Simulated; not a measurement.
# GaN (F-43m), generalised stacking fault

All numbers below come from DFT PBE, scalar-relativistic, plane waves, PAW. Settings: plane waves to 420 eV, k-mesh 10×10×4 (Γ-centred), Gaussian smearing 0.05 eV. No spin polarisation. Energies are free energies at this smearing, counted from the undisturbed cell; pressure is positive in compression.

Zero of the scan (relaxed at this level; this zinc-blende form isn't the usual structure):

```
Ga N
1.0
     2.27424   -2.27424    0.00000
     2.27424    0.00000   -2.27424
     4.54848    4.54848    4.54848
Ga N
3 3
Cartesian
  3.6010 3.6010 3.6010
  3.6010 1.3268 1.3268
  3.6010 -0.9474 -0.9474
  7.0124 2.4639 2.4639
  2.4639 2.4639 2.4639
  2.4639 0.1897 0.1897
```

The cut lies on the cell's a–b face, a (1 -1 1) plane (indices in the standard cell, whose axes needn't be the Cartesian ones shown) of area 8.96 Å², between layers 1.97 Å apart. Vector c is tilted by f times 1·a + 1·b (length 5.571 Å) with the atoms' Cartesian places fixed: one unrelaxed fault a cell.

| f | γ (mJ/m²) |
| --- | --- |
| 0.0000 | 0 |
| 0.0833 | 371 |
| 0.1667 | 1498 |
| 0.2500 | 2867 |
| 0.3333 | 3474 |
| 0.4167 | 3024 |
| 0.5000 | 2336 |
| 0.5833 | 2051 |
| 0.6667 | 2085 |
| 0.7500 | 1842 |
| 0.8333 | 1087 |
| 0.9167 | 310 |

Cost: 12 runs of about 3.7 core-minutes in all, on Arm Neoverse V2 (shared hosts).